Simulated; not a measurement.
How the vibrations of TiB change with volume

The calculation used DFT PBEsol, scalar-relativistic, plane waves, PAW. Settings: 420 eV plane-wave cutoff, Γ-centred 14×14×14 mesh, Fermi-Dirac smearing of 0.15 eV. No spin polarisation. Phonons by linear response, acoustic sum rule imposed.

Relaxed structure:
Space group F-43m (No. 216). a = 4.914 Å, b = 4.914 Å, c = 4.914 Å, α = 90.00°, β = 90.00°, γ = 90.00°
```json
{"atom": "Ti", "site": "4c", "symmetry": "-43m", "x": "0.2500", "y": "0.2500", "z": "0.2500"}
{"atom": "B", "site": "4a", "symmetry": "-43m", "x": "0.0000", "y": "0.0000", "z": "0.0000"}
```

In a metal, frequencies depend on the k mesh and the smearing, soft modes most.

Cells at 0.98 and 1.02 times the equilibrium volume were relaxed in shape and atoms as far as symmetry leaves them free; γ = −d ln ν / d ln V, modes matched by rank.

(1) Give the optical frequencies at Γ (cm⁻¹) at the three volumes and the mode Grüneisen parameters.

(2) What pressures hold the two strained cells, and what bulk modulus follows?

Results:

(1)
```json
{"0.98 V": "545", "V": "532", "1.02 V": "519", "γ": "1.24", "degeneracy": "3"}
```

(2) 2.23 GPa at 0.98 V and -2.03 GPa at 1.02 V, so B = −dP/d ln V ≈ 106 GPa.

Cost: 6 runs of about 1.5 core-minutes in all, on Arm Neoverse V2 (shared hosts).